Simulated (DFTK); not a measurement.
Set up this calculation in DFTK 0.8.2, as the native input.

| Item | Value |
| --- | --- |
| Task | band structure |
| Functional | TASK |
| Potentials or basis | cp2k.nc.sr.pbe.v0_1.semicore.gth (PBE, GTH) |
| Cutoff | 1061 eV |
| k mesh | 4 × 4 × 4 |
| Occupations | fermi-dirac, width 0.05 eV |
| Spin | no spin polarisation |
| Valence electrons | S 6, Sn 4 |
| SCF tolerance on the density | 1e-06 |
| SCF solver | ScfAndersonSolver |

The system is SnS.

```
Sn S
1.0
     2.07400   -5.74000    0.00000
     2.07400    5.74000    0.00000
     0.00000    0.00000    4.17700
Sn S
2 2
Cartesian
  2.0740 4.3624 3.1327
  2.0740 -4.3624 1.0442
  2.0740 1.7335 3.1327
  2.0740 -1.7335 1.0442
```

Measurements of this composition are mostly on another form, of space group No. 62.

These files were run (other wordings do the same):

run.jl

```julia
using DFTK
using PseudoPotentialData
using Unitful, UnitfulAtomic
using LinearAlgebra, Printf
using AtomsBase
include("save.jl")
disable_threading()

cell = [[2.074, -5.74, 0.0],
        [2.074, 5.74, 0.0],
        [0.0, 0.0, 4.177]]u"Å"
system = periodic_system([:Sn => [0.12, 0.88, 0.75],
                          :Sn => [0.88, 0.12, 0.25],
                          :S => [0.349, 0.651, 0.75],
                          :S => [0.651, 0.349, 0.25]],
                         cell; fractional=true)
lattice   = austrip.(hcat(cell_vectors(system)...))
symbols   = atomic_symbol(system, :) .|> Symbol
positions = [lattice \ austrip.(position(system, i)) for i in 1:length(system)]
pseudopotentials = PseudoFamily("cp2k.nc.sr.pbe.v0_1.semicore.gth")
elements = Dict(s => ElementPsp(s, pseudopotentials) for s in unique(symbols))
atoms    = [elements[s] for s in symbols]

build_model(lattice, positions; symmetries=true) =
    model_DFT(lattice, atoms, positions;
              functionals=[:mgga_x_task, :lda_c_pw],
              temperature=austrip(0.05u"eV"),
              smearing=Smearing.FermiDirac(),
              symmetries)
Ecut  = 39.0  # hartree
kgrid = [4, 4, 4]
tol   = 1e-6
to_GPa = ustrip(uconvert(u"GPa", 1u"hartree/bohr^3"))

model = build_model(lattice, positions)
basis = PlaneWaveBasis(model; Ecut, kgrid)
display(basis)
scfres = self_consistent_field(basis;
                               tol,
                               nbandsalg=AdaptiveBands(model; n_bands_converge=15),
                               solver=ScfAndersonSolver())
display(scfres.energies)
@printf "Fermi level: %.6f eV\n" ustrip(auconvert(u"eV", something(scfres.εF, NaN)))
forces = compute_forces_cart(scfres)
println("Forces (eV/Å)")
for (s, f) in zip(symbols, forces)
    @printf "%-3s %12.6f %12.6f %12.6f\n" s ustrip.(auconvert.(u"eV/Å", f))...
end
stress = compute_stresses_cart(scfres)
println("Stress (GPa)")
display(round.(stress * to_GPa; digits=4))
println("Levels at the first k-point (eV): ", round.(ustrip.(auconvert.(u"eV", scfres.eigenvalues[1][1:scfres.n_bands_converge])); digits=4))
save_scf!(scfres; forces, stress)

points = Dict("G" => [0.0, 0.0, 0.0], "A" => [0.2826387658, 0.2826387658, 0.5], "A1" => [-0.2826387658, 0.7173612342, 0.5], "R" => [0.0, 0.5, 0.5], "S" => [0.0, 0.5, 0.0], "T" => [-0.5, 0.5, 0.5], "X" => [0.2826387658, 0.2826387658, 0.0], "X1" => [-0.2826387658, 0.7173612342, 0.0], "Y" => [-0.5, 0.5, 0.0], "Z" => [0.0, 0.0, 0.5])
segments = [("G", "X", 5), ("X", "S", 3), ("S", "R", 4), ("R", "A", 3), ("A", "Z", 5), ("Z", "G", 4), ("G", "Y", 3), ("Y", "X1", 4), ("X1", "A1", 4), ("A1", "T", 4), ("T", "Y", 4), ("Z", "T", 3)]
kcoords = vcat([[points[a] + t * (points[b] - points[a]) for t in range(0, 1, n)] for (a, b, n) in segments]...)
bands = compute_bands(scfres, ExplicitKpoints(kcoords); n_bands=17, tol=1e-5)
for (k, ε) in zip(bands.basis.kpoints, bands.eigenvalues)
    @printf "%d %8.4f %8.4f %8.4f " k.spin k.coordinate...
    println(join([@sprintf("%9.4f", e) for e in ustrip.(auconvert.(u"eV", ε .- scfres.εF))]))
end
results["band_energies"] = rows(bands.eigenvalues); results["band_kpoints"] = rows(kcoords)
```

Potentials or basis: cp2k.nc.sr.pbe.v0_1.semicore.gth (PBE, GTH).

The run is started by

```bash
$ julia --threads=1 run.jl  # save.jl only writes the numbers to a file and isn't shown; printed stress counts tension as positive; times include loading and compiling
```

It gave:

* Largest force: 0.652 eV/Å
* Band gap on the k mesh: 1.13 eV, indirect (least direct gap 1.77 eV)
* Band gap along the path: 0.96 eV, indirect (least direct gap 1.09 eV)

Caveat: the cutoff is short for these potentials, so energies and forces aren't converged, fitted volumes are rough and the log's stress (off by 3 to 10 GPa or more in trials) isn't used; the program warned that the kinetic-energy density falls under its von Weizsäcker bound, which can give unphysical results; the potentials were made for another functional, which shifts forces and pressure; spin-orbit coupling is left out, which moves the levels of the heavy elements; the mesh misses the band edges, which the band path finds closer together; the cell was measured hot, at 905 K.

Run time: 12 min on 1 thread of Intel(R) Xeon(R) 6975P-C (Granite Rapids), on a shared host, peak memory 2.5 GiB.
